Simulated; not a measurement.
Input and command of a calculation (plane waves; scalar-relativistic PAW potentials unless the input names others):

```yaml
crystal:
  lattice:
    - [2.7261332456, 2.7261332456, 0.0]
    - [-2.7261332456, 2.7261332456, 0.0]
    - [0.0, 0.0, 5.4522664911]
  atoms:
    - { symbol: Al, position: [0.0, 0.0, 0.0] }
    - { symbol: Al, position: [0.5, 0.5, 0.5] }
    - { symbol: P, position: [0.5, 0.0, 0.25] }
    - { symbol: P, position: [0.0, 0.5, 0.75] }
basis:
  ecutwfc: 420
kpoints:
  mp_grid: { grid: [8, 8, 6] }
hamiltonian:
  xc: pbe
scf:
  occupations: { method: gaussian, width: 0.02 }
  max_iter: 100
output:
  forces: true
  eigenvalues: true
  stress: true
total_charge: 6
```

```bash
dft run input.yaml --threads 1 --pin off --max-ram 2560MiB --backend cpu --events-out ev --progress --plain --runs-dir out
```

Abridged log:
```
Basis set: ecut = 420 eV, 1611 PW (Γ), exchange–correlation on 54×54×80 points (8 copies of the dense FFT grid, shifted against one another)
Bands: 9, of which v1, the nominal top of the filled ones, is band 5 counted from 1 (4 counted from 0)
Symmetry: 16 space group operations
k-points: 60 of 384 (time reversal used)
SCF iter   1: F=—  HF=-2611.278348 eV  |F-HF|=—  |Δ(HF+E_count)|=         —  Δρ=4.14e-2  dr2=2.17e0  ethr=1.77e-3  ⟨swp⟩=7.2  Hψ=4995  notcnv=0
SCF iter   2: F=—  HF=-2610.580439 eV  |F-HF|=—  |Δ(HF+E_count)|=   6.98e-1  Δρ=2.36e-2  dr2=7.70e-1  ethr=1.77e-3  ⟨swp⟩=2.7  Hψ=1473  notcnv=0  defer=17
SCF iter   3: F=—  HF=-2610.226769 eV  |F-HF|=—  |Δ(HF+E_count)|=   3.54e-1  Δρ=2.04e-3  dr2=3.02e-3  ethr=1.77e-3  ⟨swp⟩=3.0  Hψ=1245  notcnv=0  defer=17
SCF iter   4: F=—  HF=-2610.229597 eV  |F-HF|=—  |Δ(HF+E_count)|=   2.83e-3  Δρ=3.62e-4  dr2=2.14e-4  ethr=3.02e-5  ⟨swp⟩=3.5  Hψ=1620  notcnv=0  defer=17
SCF iter   5: F=—  HF=-2610.229552 eV  |F-HF|=—  |Δ(HF+E_count)|=   4.55e-5  Δρ=5.22e-5  dr2=1.72e-6  ethr=2.14e-6  ⟨swp⟩=2.0  Hψ=828  notcnv=0  defer=17
SCF iter   6: F=—  HF=-2610.229538 eV  |F-HF|=—  |Δ(HF+E_count)|=   1.36e-5  Δρ=3.55e-6  dr2=1.02e-8  ethr=1.00e-9  ⟨swp⟩=9.8  Hψ=4097  notcnv=0
SCF iter   7: F=-2610.229538 eV  HF=-2610.229538 eV  |F-HF|=1.03e-10  |Δ(HF+E_count)|=   3.82e-8  Δρ=5.20e-7  dr2=2.17e-10  ethr=1.02e-10  ⟨swp⟩=2.6  Hψ=1991  notcnv=0
SCF 1 converged in 7 iterations: F = -2610.229538 eV  dr2 = 2.17e-10
SCF converged after 7 iterations
Free energy (F): -2610.229538 eV
Harris-Foulkes:  -2610.229538 eV  (|F-HF|=1.03e-10)
Internal energy: -2610.228085 eV  (E = F + TS)
E sigma→0 (E₀):  -2610.228812 eV
Entropy (-TS):   -0.001453 eV (-0.363 meV/atom)
Fermi energy:    2.615266 eV
--- Forces (eV/Å), atoms counted from 1 ---
  atom   1  Al     0.00000000     0.00000000     0.00000000
  atom   2  Al     0.00000000     0.00000000     0.00000000
  atom   3  P      0.00000000     0.00000000     0.00000000
  atom   4  P      0.00000000     0.00000000     0.00000000
--- Stress (GPa, compression-positive) ---
       42.766469       0.000000       0.000000
        0.000000      42.766469       0.000000
        0.000000       0.000000      42.271717
  P = ⅓ Tr σ = 42.6016 GPa (426.016 kbar)
```

Task: What should be changed?

Result: The fault is a net charge on a solid that should be neutral, 6 electrons a cell too few, offset by a uniform background, so that energy and pressure hang on that convention (total_charge: not typed → 6, the first being the value of the sound run). Setting it back cures it. The run converged all the same, with a total energy on another zero, pressure 42.60 GPa (with the neutralising background of the charged cell), largest force 0.000 eV/Å, no gap on the mesh, so convergence alone doesn't show that an input is right. A reference run from the same start on usual settings converged with pressure 2.67 GPa, largest force 0.000 eV/Å, gap on the mesh 1.57 eV.

It took 1.9 s on 1 thread of AMD EPYC 9R45 96-Core Processor (Zen 5), with other jobs on the host, peak memory 0.38 GiB.